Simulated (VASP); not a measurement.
Set up this calculation in VASP 6.6.1, as the native input.

- Task: single point
- Functional: PBEsol
- Potentials or basis: VASP PAW PBE potentials, release 64 (Ga_h, Sb)
- Cutoff: 900 eV
- k mesh: 12 × 12 × 6
- Occupations: gaussian, width 0.1 eV
- Spin: no spin polarisation
- Further INCAR settings: ALGO = Normal; EDIFF = 1e-07

The structure of GaSb lies in POSCAR:

```
GaSb
1.0
    4.3073000000      0.0000000000      0.0000000000
   -2.1536500000      3.7302300000      0.0000000000
    0.0000000000      0.0000000000      7.1061000000
Ga Sb
2 2
Direct
    0.6666700000      0.3333300000      0.5005400000
    0.3333300000      0.6666700000      0.0005400000
    0.6666700000      0.3333300000      0.8743600000
    0.3333300000      0.6666700000      0.3743600000
```

Measurements of this composition are mostly on another form, of space group No. 216.

The input as run:

INCAR

```
  PREC = Accurate
  ENCUT = 900
  EDIFF = 1E-7
  ISMEAR = 0
  SIGMA = 0.1
  LREAL = F
  LASPH = T
  NELM = 60
  ALGO = Normal
  ISIF = 2
  LWAVE = F
  LCHARG = F
  GGA = PS
```

KPOINTS

```
regular mesh
0
Gamma
  12 12 6
```

Potentials or basis: VASP PAW PBE potentials, release 64 (Ga_h, Sb).

Launch:

```sh
$ cat potpaw_PBE.64/Ga_h/POTCAR potpaw_PBE.64/Sb/POTCAR > POTCAR
$ mpirun -np 1 vasp_std > vasp.out
```

Results of the run:

- Pressure: 0.0 GPa
- Largest force: 0.005 eV/Å
- Band gap on the k mesh: none (metal or under the smearing width)

Caveat: the PAW data sets were made with another functional, which shifts forces and pressure a little; this crystal is a semiconductor, whose small gap the functional closes, so the metal is an error of the method.

It took 7.8 min on 1 thread of Intel(R) Xeon(R) 6975P-C (Granite Rapids) (shared host), peak memory 1 GiB.
